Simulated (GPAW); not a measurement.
Input of a GPAW 26.7.0 run:

File run.py:

```python
from ase import Atoms
from ase.filters import FrechetCellFilter
from ase.io import write
from ase.optimize import BFGS
from ase.units import GPa
from gpaw import GPAW, PW, setup_paths

setup_paths.insert(0, '.')

atoms = Atoms(['Ta', 'Ru'],
              cell=[[3.053, 0.0, 0.0],
                    [0.0, 3.053, 0.0],
                    [0.0, 0.0, 3.389]],
              scaled_positions=[[0.5, 0.5, 0.5],
                                [0.0, 0.0, 0.0]],
              pbc=True)

calc = GPAW(mode=PW(600),
            xc='PBEsol',
            kpts={'size': (6, 6, 6), 'gamma': True},
            occupations={'name': 'fermi-dirac', 'width': 0.05},
            nbands=28,
            convergence={'density': 1e-05, 'forces': 0.0001},
            maxiter=150,
            txt='gpaw.txt')
atoms.calc = calc
opt = BFGS(FrechetCellFilter(atoms, scalar_pressure=2 * GPa), trajectory='relax.traj', logfile='-')
done = opt.run(fmax=0.02, steps=60)
calc.write('gs.gpw')
write('result.traj', atoms)
print('Converged:', done)
print('Cell:', atoms.cell.cellpar().round(4))
print('Volume:', round(atoms.get_volume(), 4))
print(atoms.get_scaled_positions().round(5))
```

Potentials or basis: PAW data sets generated in the run's folder for this functional, pw.

The run is started by

```bash
$ gpaw-setup -f PBEsol Ru Ta
$ OMP_NUM_THREADS=1 python run.py
```

(1) What does it give for the relaxed volume?

(2) What does it give for the band gap on the k mesh?

(3) Predict the relaxed cell.

Results:

(1) 15.38 Å³/atom.

(2) none (metal or under the smearing width).

(3) a = 3.019 Å, b = 3.019 Å, c = 3.373 Å, α = 90.00°, β = 90.00°, γ = 90.00°.

Caveat: the real-space grid changes only in steps as the cell moves.

The PBEsol cell relaxation behind this (2 atoms in its input) took 57 s (wall time) on one thread of Intel Xeon 6975P-C (Granite Rapids). The host was shared with other jobs.
